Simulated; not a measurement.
**Structures of ZrS2: which is lowest?**

Plane-wave DFT with scalar-relativistic PAW potentials, cutoff 420 eV, Γ-centred meshes chosen by cell and gap, Gaussian smearing with energies taken to zero width. Every cell was relaxed (cell and atoms) in a run of its own, within the symmetry of its start. Functional: LDA.

Relaxed structures (starts from databases or built by putting these elements on another compound's sites):
A. P-3m1, 3 atoms in the computed cell, a = 3.596 Å, c = 5.654 Å; sites (symmetry × multiplicity) Zr -3m. × 1, S 3m. × 2; start: database
B. I4_1/amd, 6 atoms in the computed cell, a = 5.013 Å, c = 10.641 Å; sites (symmetry × multiplicity) Zr -4m2 × 4, S 2mm. × 8; start: built

Q: Rank them by energy. Could pressure change the order?

A:
```csv
structure,group,E − E(lowest) (meV/atom),V (Å³/atom),gap on mesh (eV)
A,P-3m1,0.0,21.10,0.47
B,I4_1/amd,98,22.29,0.00
```

A is lowest, 98 meV/atom under B. The lowest is also the densest of these, so pressure wouldn't bring one of the others in at first order. Other structures may lie lower than all of these, and vibrations aren't counted.

Cost: of two timed runs behind this (LDA cell relaxation; inputs of 3 to 6 atoms), the shorter took 31 s of wall time and the longer 63 s, on one thread of Intel Xeon Platinum 8259CL (Skylake/Cascade Lake) or virtual AMD Turin (Zen 5). The hosts were shared, so the times are rough. The program was a development build.
